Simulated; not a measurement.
Runs of the program on YbB6. The structure is cubic, space group Pm-3m (No. 221). Conventional cell: a = 4.144 Å, b = 4.144 Å, c = 4.144 Å, α = 90.00°, β = 90.00°, γ = 90.00°. Yb (site symmetry m-3m) is surrounded by 24 B at 3.05 Å. B (site symmetry 4mm) has 5 B at 1.72 Å as nearest neighbours.

```tsv
spin	fixed moment (μB)	pressure (GPa)	moment (μB)	largest force (eV/Å)
collinear, ferromagnetic start	0.5	(b)	0.50	1.73
collinear, ferromagnetic start	0.2	-0.1	0.20	1.65
collinear, ferromagnetic start	0.8	-0.6	0.80	1.85
collinear, program default start	0.0	(a)	0.00	(c)
collinear, ferromagnetic start	1.0	-0.6	1.00	1.95
collinear, ferromagnetic start	1.5	-0.4	1.50	(d)
collinear, ferromagnetic start	2.0	0.2	2.00	2.45
collinear, ferromagnetic start	1.2	-0.6	1.20	2.09
```

Alike in all rows: task single point; level PBE; potentials or basis built-in PAW; cell as given; k mesh 6 × 6 × 6; cutoff (eV) 420; smearing fermi-dirac 0.05 eV.

**Question.** Estimate the missing entries.

**Answer.** (a) 0.0; (b) -0.3; (c) 1.63; (d) 2.30.

Caveats: the total moment is fixed, so each spin has its own Fermi level; forces of over 1 eV/Å show positions far from the minimum, so gaps and moduli don't describe the material at rest; the thresholds are loose for stress.

Timing: 8 timed runs behind this (PBE single point; inputs of 7 atoms) took 1.5 to 4.1 s of wall time each (median 3.7 s), on 4 threads of Arm Neoverse V1. Launch command: `dft run input.yaml --threads 4 --pin off --max-ram 11264MiB --backend cpu --events-out ev --progress --plain --runs-dir out`. The hosts were shared, so the times are rough. The program was a development build.
